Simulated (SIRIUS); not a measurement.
# MgTe under changes of volume

One of the cells (33.071 Å³/atom); the others are scaled copies at fixed shape and fractional positions:

```
Te Mg
1.0
     4.54993    0.00000    0.00000
    -2.27497    3.94036    0.00000
     0.00000    0.00000    7.37854
Te Mg
2 2
Direct
  0.66667 0.33333 0.88500
  0.33333 0.66667 0.38500
  0.66667 0.33333 0.50000
  0.33333 0.66667 0.00000
```

```yaml
Program: SIRIUS 7.12.0
Functional: PBE
Potentials_or_basis: all-electron FP-LAPW
Cutoff: 158 eV
Basis: apw+lo standard
k_mesh: 7 × 7 × 4
Occupations: fermi-dirac, width 0.05 eV
Spin: no spin polarisation
```

```tsv
volume (Å³/atom)	energy over the lowest point (meV/atom)	gap on the mesh (eV)
30.477	?	?
31.126	41.69	2.75
31.774	26.27	2.65
33.071	6.66	2.47
33.720	1.92	2.38
34.368	0.00	2.29
```

What does the run at 30.477 Å³/atom give?

Energy over the lowest point 61.41 meV/atom; gap on the mesh 2.85 eV.

Worked out: A Birch-Murnaghan fit of order 3 (a polynomial in V^(-2/3)) to the other rows has its minimum at 34.49 Å³/atom, just outside them, with B0 = V·E''(V) = 34 GPa and B' = 4.1 at fixed shape and positions, which overstates the stiffness. It gives 61.46 meV/atom at 30.477 Å³/atom, against the run's 61.41. A straight line through the other rows of the gap, of slope -4.61 eV per unit of ln V (its deformation potential), extrapolates to 2.85 eV, against the run's 2.85.

Energies are extrapolated to zero smearing.

Caveats: spin-orbit coupling is left out, which moves the levels of the heavy elements; an odd mesh through Γ misses points on the zone boundary, where band edges often lie (some runs).

Run times: 6 timed runs behind this (PBE equation of state; inputs of 4 atoms) took 3.2 to 3.8 min of wall time each (median 3.5 min), on one thread of Arm Neoverse V2. The hosts were shared with other jobs, which can slow a run.
